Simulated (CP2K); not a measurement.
**SrNbO3 under changes of volume**

One of the cells (13.481 Å³/atom); the others are scaled copies at fixed shape and fractional positions:

```
CELL_PARAMETERS angstrom
4.06969 0.00000 0.00000
0.00000 4.06969 0.00000
0.00000 0.00000 4.06969
ATOMIC_POSITIONS crystal
Nb 0.00000 0.00000 0.00000
Sr 0.50000 0.50000 0.50000
O 0.50000 0.00000 0.00000
O 0.00000 0.00000 0.50000
O 0.00000 0.50000 0.00000
```

The cell comes from a database or a generator and needn't be the stable form of this composition.

* Program: CP2K 2026.2
* Functional: LDA
* Potentials or basis: GTH_POTENTIALS Nb GTH-PADE-q13, Sr GTH-PADE-q10, O GTH-PADE-q6; TZVP-MOLOPT-PBE-GTH basis
* Density cutoff: 8163 eV
* k mesh: 7 × 7 × 7
* Occupations: fermi-dirac, width 0.05 eV
* Spin: no spin polarisation

```tsv
volume (Å³/atom)	energy over the lowest point (meV/atom)	pressure (GPa)
12.672	0.19	2.3
12.942	0.00	-2.0
13.211	6.58	-5.8
13.481	19.21	-9.2
13.750	37.37	-12.2
14.020	?	?
14.290	87.44	-17.3
```

**Question.** What does the run at 14.020 Å³/atom give?

**Answer.** Energy over the lowest point 60.25 meV/atom; pressure -14.9 GPa.

Worked out: A Birch-Murnaghan fit of order 3 (a polynomial in V^(-2/3)) to the other rows has its minimum at 12.81 Å³/atom with B0 = V·E''(V) = 204 GPa and B' = 4.6. It gives 60.24 meV/atom at 14.020 Å³/atom, against the run's 60.25, and -dE/dV = -14.9 GPa, against -14.9.

Energies are extrapolated to zero smearing.

Caveats: the basis of atomic orbitals isn't converged, which shifts pressures, moduli and gaps; an odd number of electrons without spin polarisation forces a metal; a magnetic or distorted state may lie lower.

Cost: 7 timed runs behind this (LDA single point; inputs of 5 atoms) needed 29 to 49 s of wall time each (median 33 s), on 4 MPI ranks of Arm Neoverse V1. Launch command: `OMP_NUM_THREADS=1 mpirun -n 4 cp2k.psmp -i srnbo3_eos.inp -o srnbo3_eos.out`. The hosts were shared, so the times are rough.
